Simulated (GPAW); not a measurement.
The system is MgO2.

```xyz
3
Lattice="1.6048 0.9265 3.4940 -1.6048 0.9265 3.4940 0.0000 -1.8530 3.4940" Properties=species:S:1:pos:R:3 pbc="T T T"
Mg    0.0000    0.0000    0.0000
O     0.0000    0.0000    5.9874
O     0.0000    0.0000    4.4945
```

The cell comes from a database or a generator and needn't be the stable form of this composition.

- Program: GPAW 26.7.0
- Task: relaxation of cell and atoms
- Functional: PBEsol
- Dispersion: D4
- Potentials or basis: PAW data sets generated in the run's folder for this functional
- Cutoff: 800 eV
- Basis: pw
- k mesh: 7 × 7 × 7
- Occupations: fermi-dirac, width 0.05 eV
- Spin: no spin polarisation

At the start: pressure -5.6 GPa; volume 10.39 Å³/atom.

Problem. Where does the relaxation end?

Solution. Over 11 steps the energy falls by 7.6 meV/atom and the volume is 9.95 Å³/atom (-4.2 %); space group R-3m (No. 166, to 0.05 Å).

The path:
```tsv
step	energy change (eV)	largest force (eV/Å)	pressure (GPa)	volume (Å³)
1	0.0000	0.3094	-5.63	31.17
2	-0.0069	0.0500	-4.72	31.01
3	-0.0152	0.2981	-2.58	30.57
4	-0.0195	0.2937	-1.14	30.23
5	-0.0223	0.0779	0.15	29.88
6	-0.0225	0.0001	0.07	29.88
7	-0.0225	0.0300	-0.03	29.89
8	-0.0226	0.0511	-0.11	29.89
9	-0.0227	0.0488	-0.13	29.88
10	-0.0228	0.0221	-0.07	29.86
11	-0.0228	0.0035	-0.01	29.86
```

Final structure:
```yaml
crystal:
  lattice:
    - [1.57955, 0.91196, 3.45433]
    - [-1.57955, 0.91196, 3.45433]
    - [0.00000, -1.82391, 3.45433]
  atoms:
    - { symbol: Mg, position: [0.00000, 0.00000, 0.00000] }
    - { symbol: O, position: [0.57083, 0.57083, 0.57083] }
    - { symbol: O, position: [0.42917, 0.42917, 0.42917] }
```

Caveat: the real-space grid changes only in steps as the cell moves.

Time and hardware: the PBEsol+D4 cell relaxation behind this (3 atoms in its input) needed 6.3 min (wall time) on one thread of Arm Neoverse V1. The host was shared, so the time is rough.
